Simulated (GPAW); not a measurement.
# Pd (Fm-3m) in GPAW: notebook, part 2 of 2

GPAW 26.7.0.

## 4. Relaxation of cell and atoms, PBEsol

run.py reads:

```python
from ase import Atoms
from ase.filters import FrechetCellFilter
from ase.io import write
from ase.optimize import BFGS
from gpaw import GPAW, PW, setup_paths

setup_paths.insert(0, '.')

atoms = Atoms(['Pd'],
              cell=[[0.0, 1.9465, 1.9465],
                    [1.9465, 0.0, 1.9465],
                    [1.9465, 1.9465, 0.0]],
              scaled_positions=[[0.0, 0.0, 0.0]],
              pbc=True)

calc = GPAW(mode=PW(600),
            xc='PBEsol',
            kpts={'size': (12, 12, 12), 'gamma': True},
            occupations={'name': 'fermi-dirac', 'width': 0.05},
            nbands=17,
            convergence={'density': 1e-05, 'forces': 0.0001},
            maxiter=150,
            txt='gpaw.txt')
atoms.calc = calc
opt = BFGS(FrechetCellFilter(atoms), trajectory='relax.traj', logfile='-')
done = opt.run(fmax=0.02, steps=60)
calc.write('gs.gpw')
write('result.traj', atoms)
print('Converged:', done)
print('Cell:', atoms.cell.cellpar().round(4))
print('Volume:', round(atoms.get_volume(), 4))
print(atoms.get_scaled_positions().round(5))
```

Potentials or basis: PAW data sets generated in the run's folder for this functional, pw.

On the command line:

```sh
$ gpaw-setup -f PBEsol Pd
$ OMP_NUM_THREADS=1 python run.py
```

gpaw.txt:

```text
__  _  _
 | _ |_)|_||  |
 |__||  | ||/\| - 26.7.0

Input parameters:
  mode=PW(ecut=600.0),
  convergence={'density': 1e-05, 'forces': 0.0001},
  kpts=MonkhorstPack(size=(12, 12, 12), gamma=True),
  maxiter=150,
  nbands=17,
  occupations=Occupations(name='fermi-dirac', width=0.05),
  xc=XC(name='PBEsol')

Diagonalizing LCAO Hamiltonian
Converting LCAO to pw mode

       Pd

Atoms  # Å, Bohr magnetons
|   | symbol |        x |        y |        z |    initial magnetic moments |
|---|--------|----------|----------|----------|-----------------------------|
| 0 |     Pd | 0.000000 | 0.000000 | 0.000000 | ( 0.0000,  0.0000,  0.0000) |

Unit cell  # Å
| periodic |        x |        y |        z |  lengths |    angles |
|----------|----------|----------|----------|----------|-----------|
|      yes | 0.000000 | 1.946500 | 1.946500 | 2.752767 | 60.000000 |
|      yes | 1.946500 | 0.000000 | 1.946500 | 2.752767 | 60.000000 |
|      yes | 1.946500 | 1.946500 | 0.000000 | 2.752767 | 60.000000 |

Number of symmetries: 48
Symmetry operations  # r_c * U_cc + t_c -> r_c
|    | kind |            matrix            |
|----|------|------------------------------|
|  0 |  σ   |  1, 0, 0,  1, 0,-1,  1,-1, 0 |
|  1 |  C2  |  1, 0, 0,  1,-1, 0,  1, 0,-1 |
|  2 |  E   |  1, 0, 0,  0, 1, 0,  0, 0, 1 |
|  3 |  σ   |  1, 0, 0,  0, 0, 1,  0, 1, 0 |
|  4 |  C4  |  1, 0,-1,  1, 0, 0,  1,-1, 0 |
|  5 |  S6  |  1, 0,-1,  1,-1, 0,  1, 0, 0 |
|  6 |  σ   |  1, 0,-1,  0, 1,-1,  0, 0,-1 |
|  7 |  C3  |  1, 0,-1,  0, 0,-1,  0, 1,-1 |
|  8 |  S6  |  1,-1, 0,  1, 0, 0,  1, 0,-1 |
[... 149 lines left out ...]
SCF iterations
|iter     | |      energy | eigst |  dens |force |
|---------|-|-------------|-------|-------|------|
|iter:   1| |   -5.721735 | -0.10 |       |      |
|iter:   2| |   -5.450113 | -2.55 | -0.96 |      |
|iter:   3| |   -4.612339 | -1.42 | -1.01 |      |
|iter:   4| |   -4.601114 | -3.39 | -2.02 |      |
|iter:   5| |   -4.597270 | -3.96 | -2.18 |      |
|iter:   6| |   -4.597277c| -6.31 | -3.58 |      |
|iter:   7| |   -4.597279c| -7.12 | -4.13 |      |
|iter:   8| |   -4.597279c| -7.71c| -4.94 |      |
|iter:   9| |   -4.597279c| -8.53c| -5.58c|      |
|iter:  10| |   -4.597279c| -9.37c| -6.58c|-23.95c|

Converged in 10 steps
Energy contributions relative to reference atoms: (reference = -137160.600186)

Energy contributions:
  Kinetic:          -5.344200
  Coulomb:           0.463659
[... 241 lines left out ...]

Energy contributions:
  Kinetic:          -4.705732
  Coulomb:          -0.058711
  Zero:             -0.148091
  External:          0.000000
  Xc:                0.323351
  Entropy:          -0.019249
  Spinorbit:         0.000000
  ----------------------------
  Free energy:      -4.608432
  Extrapolated:     -4.598808
[... 25 lines left out ...]
No gap
No difference between direct/indirect transitions

Stress tensor  # eV/Ang^3
|         x |         y |        z |
|-----------|-----------|----------|
|  0.003567 | -0.000000 | 0.000000 |
| -0.000000 |  0.003567 | 0.000000 |
|  0.000000 |  0.000000 | 0.003567 |

Forces  # eV/Ang
|        x |       y |        z |
|----------|---------|----------|
| -0.00000 | 0.00000 | -0.00000 |  # Pd   0

Interpolating wave functions to new cell

       Pd

Atoms  # Å, Bohr magnetons
|   | symbol |         x |         y |         z |    initial magnetic moments |
|---|--------|-----------|-----------|-----------|-----------------------------|
| 0 |     Pd | -0.000000 | -0.000000 | -0.000000 | ( 0.0000,  0.0000,  0.0000) |

Unit cell  # Å
| periodic |        x |        y |         z |  lengths |    angles |
|----------|----------|----------|-----------|----------|-----------|
|      yes | 0.000000 | 1.938249 |  1.938249 | 2.741098 | 60.000000 |
|      yes | 1.938249 | 0.000000 |  1.938249 | 2.741098 | 60.000000 |
|      yes | 1.938249 | 1.938249 | -0.000000 | 2.741098 | 60.000000 |

Number of symmetries: 48
Symmetry operations  # r_c * U_cc + t_c -> r_c
|    | kind |            matrix            |
|----|------|------------------------------|
|  0 |  σ   |  1, 0, 0,  1, 0,-1,  1,-1, 0 |
|  1 |  C2  |  1, 0, 0,  1,-1, 0,  1, 0,-1 |
|  2 |  E   |  1, 0, 0,  0, 1, 0,  0, 0, 1 |
|  3 |  σ   |  1, 0, 0,  0, 0, 1,  0, 1, 0 |
|  4 |  C4  |  1, 0,-1,  1, 0, 0,  1,-1, 0 |
|  5 |  S6  |  1, 0,-1,  1,-1, 0,  1, 0, 0 |
|  6 |  σ   |  1, 0,-1,  0, 1,-1,  0, 0,-1 |
|  7 |  C3  |  1, 0,-1,  0, 0,-1,  0, 1,-1 |
|  8 |  S6  |  1,-1, 0,  1, 0, 0,  1, 0,-1 |
[... 149 lines left out ...]
SCF iterations
|iter     | |      energy | eigst |  dens |force |
|---------|-|-------------|-------|-------|------|
|iter:   1| |   -4.599304 | -3.10 |       |      |
|iter:   2| |   -4.599206 | -5.96 | -2.72 |      |
|iter:   3| |   -4.598913c| -5.06 | -2.78 |      |
|iter:   4| |   -4.598917c| -7.06 | -3.64 |      |
|iter:   5| |   -4.598921c| -7.39 | -3.88 |      |
|iter:   6| |   -4.598921c| -8.09c| -4.93 |      |
|iter:   7| |   -4.598921c| -8.06c| -5.17c|      |
|iter:   8| |   -4.598921c| -9.60c| -6.71c|-24.70c|

Converged in 8 steps
Energy contributions relative to reference atoms: (reference = -137160.600186)

Energy contributions:
  Kinetic:          -4.513174
  Coulomb:          -0.216234
  Zero:             -0.147981
  External:          0.000000
  Xc:                0.288050
  Entropy:          -0.019164
  Spinorbit:         0.000000
  ----------------------------
  Free energy:      -4.608503
  Extrapolated:     -4.598921
[... 25 lines left out ...]
No gap
No difference between direct/indirect transitions

Stress tensor  # eV/Ang^3
|         x |         y |         z |
|-----------|-----------|-----------|
| -0.000087 | -0.000000 |  0.000000 |
| -0.000000 | -0.000087 | -0.000000 |
|  0.000000 | -0.000000 | -0.000087 |

Forces  # eV/Ang
|        x |        y |        z |
|----------|----------|----------|
| -0.00000 | -0.00000 | -0.00000 |  # Pd   0

# Writing to gs.gpw (mode='')
```

stdout:

```text
Step          Energy          fmax
BFGS:    0       -4.607049        0.230012
BFGS:    1       -4.608432        0.052091
BFGS:    2       -4.608503        0.001263
Converged: True
Cell: [ 2.7411  2.7411  2.7411 60.     60.     60.    ]
Volume: 14.5633
[[0. 0. 0.]]
```

What came out:

| Quantity | Value |
| --- | --- |
| Free energy | -4.6085 eV |
| Relaxed volume | 14.56 Å³/atom |
| Relaxed cell | a = 2.741 Å, b = 2.741 Å, c = 2.741 Å, α = 60.00°, β = 60.00°, γ = 60.00° |
| Space group after relaxing (to 0.05 Å) | Fm-3m (No. 225) |
| Energy gained by relaxing | 1.6 meV/atom |
| Ionic steps | 3 |
| Pressure after relaxing | 0.0 GPa |
| Band gap on the k mesh | none (metal or under the smearing width) |

The path:
```
step  energy change (eV)  largest force (eV/Å)  pressure (GPa)  volume (Å³)
   1              0.0000                0.0000           -2.50        14.75
   2             -0.0015                0.0000           -0.57        14.61
   3             -0.0016                0.0000            0.01        14.56
```

Final structure:
```
Pd
1.0
     0.00000    1.93825    1.93825
     1.93825    0.00000    1.93825
     1.93825    1.93825    0.00000
Pd
1
Direct
  0.00000 0.00000 0.00000
```

Caveat: the real-space grid changes only in steps as the cell moves.

## 5. The reference run

An earlier run on the cell as given: functional PBEsol; potentials or basis PAW data sets generated in the run's folder for this functional; cutoff 600 eV; basis pw; k mesh 12 × 12 × 12; occupations fermi-dirac, width 0.05 eV; no spin polarisation.

* Pressure: -2.5 GPa
* Band gap on the k mesh: none (metal or under the smearing width)

## 6. Overview

| task | cell | optimizer | fmax | max steps | target pressure | convergence | gap on the mesh (eV) | pressure (GPa) |
| --- | --- | --- | --- | --- | --- | --- | --- | --- |
| relaxation of cell and atoms | relaxed to 20 GPa | BFGS | 0.02 eV/Å | 60 | 20 GPa | density=1e-05 forces=0.0001 | none | 20.1 |
| relaxation of cell and atoms | relaxed to 30 GPa | BFGS | 0.02 eV/Å | 60 | 30 GPa | density=1e-05 forces=0.0001 | none | 30.0 |
| relaxation of cell and atoms | relaxed | BFGS | 0.02 eV/Å | 60 | - | density=1e-05 forces=0.0001 | none | 0.0 |
| single point | as given | - | - | - | - | - | none | -2.5 |

Alike in all rows: level PBEsol; potentials or basis PAW data sets generated in the run's folder for this functional, pw; no spin polarisation; k mesh 12 × 12 × 12; cutoff (eV) 600; smearing fermi-dirac 0.05 eV.

Caveats: the real-space grid changes only in steps as the cell moves (some runs).

Total energies depend on the potentials used, so only differences within one code and one set of settings carry meaning.
